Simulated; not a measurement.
**ZrO2: band structure with PBE**

The system is ZrO2.

```
CELL_PARAMETERS angstrom
6.63501 -1.99278 0.00000
6.63501 1.99278 0.00000
-2.07637 0.00000 6.74435
ATOMIC_POSITIONS crystal
Zr 0.89898 0.89898 0.78825
Zr 0.80723 0.80723 0.21205
Zr 0.19277 0.19277 0.78795
Zr 0.10102 0.10102 0.21175
O 0.94100 0.94100 0.12189
O 0.35592 0.35592 0.79075
O 0.87017 0.87017 0.49545
O 0.73976 0.73976 0.85403
O 0.26024 0.26024 0.14597
O 0.12983 0.12983 0.50455
O 0.64408 0.64408 0.20925
O 0.05900 0.05900 0.87811
```

The cell comes from a database or a generator and needn't be the stable form of this composition.

```
Program                             : unnamed code
Task                                : band structure
Functional                          : PBE
Potentials or basis                 : PseudoDojo standard (PBE files)
Cutoff                              : 1143 eV
Density cutoff                      : 4572 eV
k mesh                              : 7 × 7 × 4
Occupations                         : fermi-dirac, width 0.05 eV
Spin                                : no spin polarisation
Path                                : [["G", "Y", "F", "L", "I"], ["I1", "Z", "F1"], ["Y", "X1"], ["X", "G", "N"], ["M", "G"]]
Points for each segment of the path : 10
```

```
Pressure                : 2.3 GPa
Largest force           : 0.084 eV/Å
Band gap on the k mesh  : 4.43 eV, indirect (least direct gap 4.64 eV)
Band gap along the path : 4.42 eV, indirect (least direct gap 4.64 eV)
```

Forces in eV/Å, atoms in the order of the input:
```
Zr   0.062  0.000  0.024
Zr   0.053  0.000  0.046
Zr  -0.053  0.000 -0.046
Zr  -0.062  0.000 -0.024
O    0.049  0.000  0.069
O    0.065  0.000 -0.035
O    0.040  0.000  0.008
O   -0.036  0.000 -0.034
O    0.036  0.000  0.034
O   -0.040  0.000 -0.008
O   -0.065  0.000  0.035
O   -0.049  0.000 -0.069
```

Stress tensor (GPa, compression positive):
```
 2.16  0.00 -0.06
 0.00  2.27  0.00
-0.06  0.00  2.42
```

Levels at the corners of the path, in eV from the valence-band top:
| point | band 44 | band 45 | band 46 | band 47 | band 48 | band 49 | band 50 | band 51 | band 52 | band 53 |
| --- | --- | --- | --- | --- | --- | --- | --- | --- | --- | --- |
| Γ | -0.68 | -0.40 | -0.39 | -0.34 | -0.17 | 4.47 | 4.75 | 4.84 | 5.21 | 5.29 |
| Y | -0.63 | -0.51 | -0.47 | -0.43 | -0.11 | 4.56 | 4.80 | 5.16 | 5.38 | 5.51 |
| F | -0.66 | -0.46 | -0.37 | -0.35 | -0.21 | 4.45 | 4.82 | 4.87 | 5.24 | 5.27 |
| L | -0.80 | -0.56 | -0.30 | -0.28 | -0.17 | 4.59 | 5.02 | 5.16 | 5.37 | 5.40 |
| I | -0.78 | -0.64 | -0.40 | -0.19 | -0.03 | 4.85 | 4.95 | 5.11 | 5.37 | 5.54 |
| I1 | -0.78 | -0.64 | -0.40 | -0.19 | -0.03 | 4.85 | 4.95 | 5.11 | 5.37 | 5.54 |
| Z | -0.67 | -0.59 | -0.42 | -0.40 | -0.39 | 4.43 | 4.95 | 5.07 | 5.12 | 5.44 |
| F1 | -0.66 | -0.46 | -0.37 | -0.35 | -0.21 | 4.45 | 4.82 | 4.87 | 5.24 | 5.27 |
| Y | -0.63 | -0.51 | -0.47 | -0.43 | -0.11 | 4.56 | 4.80 | 5.16 | 5.38 | 5.51 |
| X1 | -0.68 | -0.48 | -0.44 | -0.26 | -0.12 | 4.93 | 4.99 | 5.07 | 5.33 | 5.49 |
| X | -0.68 | -0.48 | -0.44 | -0.26 | -0.12 | 4.93 | 4.99 | 5.07 | 5.33 | 5.49 |
| Γ | -0.68 | -0.40 | -0.39 | -0.34 | -0.17 | 4.47 | 4.75 | 4.84 | 5.21 | 5.29 |
| N | -0.62 | -0.59 | -0.42 | -0.12 | -0.07 | 4.85 | 4.98 | 5.09 | 5.48 | 5.50 |
| M | -0.71 | -0.66 | -0.45 | -0.14 | -0.09 | 4.70 | 4.86 | 5.28 | 5.32 | 5.49 |
| Γ | -0.68 | -0.40 | -0.39 | -0.34 | -0.17 | 4.47 | 4.75 | 4.84 | 5.21 | 5.29 |

Wall time 93 s on 4 threads of Arm Neoverse V2, with other jobs on the host, peak memory 3.4 GiB.

A hybrid or GW would open this gap; PBE tends to underestimate it.
